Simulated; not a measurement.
## NaF under pressure: fit and missing row

NaF, Fm-3m, a = 4.700 Å. The program: PBE, PAW, 420 eV, Γ-centred 8×8×8 mesh on 2 atoms, Gaussian smearing 0.02 eV; no spin polarisation. Cell and atoms are relaxed at each pressure, and no other structure is tried, so the rows at high pressure may lie past a change of phase.

| V (Å³/atom) | P (GPa) |
| --- | --- |
| ? | 90.00 |
| 8.511 | 50.00 |
| 9.733 | 25.00 |
| 10.866 | 11.99 |
| 12.043 | 4.01 |
| 12.729 | 0.94 |
| 12.978 | 0.04 |
| 13.294 | -0.99 |

Question: Take V0 = 12.978 Å³/atom, count pressures from its P0 = 0.04 GPa, fit the third-order Birch–Murnaghan form to the other rows, and predict the missing volume.

Answer: With the Eulerian strain f = ½[(V0/V)^(2/3) − 1] and y = (P − P0)/[3f(1 + 2f)^(5/2)], the form is the line y = B0 + 1.5 B0 (B0′ − 4) f. Rows (f, y): 0.16240, 50.8; 0.10573, 48.7; 0.06285, 47.1; 0.02556, 45.7; 0.00650, 44.7; -0.00796, 44.9. Means f = 0.05918, y = 46.983; Σ(Δf)² = 0.02125, ΣΔfΔy = 0.7776; the slope is their ratio. y = 44.82 + 36.60 f GPa, so B0 = 44.8 GPa and B0′ = 4 + 2 × (36.60)/(3 × 44.82) = 4.54. P = 90.00 GPa is met at f = 0.22409 (y = 53.02), so V = V0 (1 + 2f)^(−3/2) = 7.447 Å³/atom. The run gave 7.444 Å³/atom, so the fit is 0.003 Å³/atom too high, within twice the rms miss on the fitted rows (0.002 Å³/atom). The form still works here, 78 % of the fitted range beyond its end.

The mesh isn't the same in all rows (8×8×8, 10×10×10).

Run times: 16 of the runs behind this (inputs of 2 atoms) took 0.55 to 10 s of wall time each (median 2.6 s), on 1 to 4 threads of Arm Neoverse V2 (where recorded). Of these: PBE cell relaxation, 0.55 s on 4 threads. Launch command of the longest: `dft run input.yaml --threads 1 --pin off --max-ram 1331MiB --backend cpu --events-out ev --progress --plain --runs-dir out`. Some hosts were shared with other jobs. The program was a development build.
